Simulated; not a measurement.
Polymorphs of SnP

The calculation used DFT r2SCAN, scalar-relativistic, plane waves, PAW. Settings: cutoff 500 eV, Γ-centred meshes no coarser than 0.19 Å⁻¹ for metals and 0.3 Å⁻¹ for insulators (2π included), Gaussian smearing.

All energies are static (0 K, no zero-point motion). The comparison covers the computed candidates alone. The k mesh leaves about 4 meV/atom of noise in metals. No run is spin-polarised.

```csv
#,started from,space group,atoms,V (Å³/atom),ΔE (meV/atom),gap on mesh (eV)
1,database cell,I4mm (No. 107),2,22.4,0,0.00
2,database cell,Fm-3m (No. 225),2,21.4,9,0.00
```

The lowest structure: Space group I4mm (No. 107), tetragonal, a = 3.837 Å, c = 6.078 Å. Sn is coordinated by 5 P at 2.61–2.75 Å; around P lie 5 Sn at 2.61–2.75 Å. Its energy against the elements is -0.01 eV/atom. Energies over the elements count from the lowest elemental structures computed at the same level, with no empirical corrections.

Space group I4mm (No. 107). a = 3.837 Å, b = 3.837 Å, c = 6.078 Å, α = 90.00°, β = 90.00°, γ = 90.00°
| atom | site | symmetry | x | y | z |
| --- | --- | --- | --- | --- | --- |
| Sn | 2a | 4mm | 0.5000 | 0.5000 | 0.4994 |
| P | 2a | 4mm | 0.0000 | 0.0000 | 0.4286 |

The second: Space group Fm-3m (No. 225), cubic, a = 5.551 Å. Around Sn lie 6 P at 2.78 Å; P is coordinated by 6 Sn at 2.78 Å.

Q: At what pressure would number 2, the only denser structure, take over if both were incompressible?

A: ΔE/ΔV is 9 meV/atom over 22.37 − 21.38 Å³/atom, about 1.5 GPa. This crude estimate ignores compression.

Time and hardware: 7 of the runs behind this (inputs of 2 to 4 atoms) took 19 s to 3.4 min of wall time each (median 27 s), on one thread of Intel Xeon 6975P-C (Granite Rapids), where recorded. Some hosts were shared with other jobs. The program was a development build.
